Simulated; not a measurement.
What moves the pressure of Tm?

```xyz
1
Lattice="-1.9705 1.9705 1.9705 1.9705 -1.9705 1.9705 1.9705 1.9705 -1.9705" Properties=species:S:1:pos:R:3 pbc="T T T"
Tm    0.0000    0.0000    0.0000
```

Conventional cell: a = 3.941 Å, b = 3.941 Å, c = 3.941 Å, α = 90.00°, β = 90.00°, γ = 90.00°. Around Tm (atom 1) lie 8 Tm at 3.41 Å.

The cell is the one relaxed in the Materials Project (mp-10661), not relaxed further here; entries there can be hypothetical.

Spin polarisation is left out, and whether a magnetic state lies lower isn't shown here. Semilocal functionals without U also describe localised f shells poorly.

These are results of an electronic-structure code, DFT, r2SCAN, all-electron LAPW, scalar-relativistic, not measurements.

The runs use a Γ-centred 12×12×12 k mesh, Fermi–Dirac smearing of 0.08 eV, basis error target 0.5 meV/atom, no spin polarisation.

Spin–orbit coupling is off unless a change turns it on.

In this reference run the pressure is 2.3 GPa (positive in compression). Each change below is made alone, on the same k mesh, with fractional coordinates held unless an atom is moved; x, y and z are the Cartesian axes.

(1) One change shifts the pressure by +7.8 GPa. Which?
A. no relativity
B. volume scaled by 1.025
C. functional pbe
D. functional pbesol
E. functional lda

## Answers

(1) A. The others give: functional pbesol, -1.7 GPa; functional pbe, +0.6 GPa; functional lda, -3.8 GPa; volume scaled by 1.025, -0.7 GPa.

Cost: 6 timed runs behind this took 11 to 39 s of wall time each (median 22 s), on one thread (processor not recorded). The program was a development build.
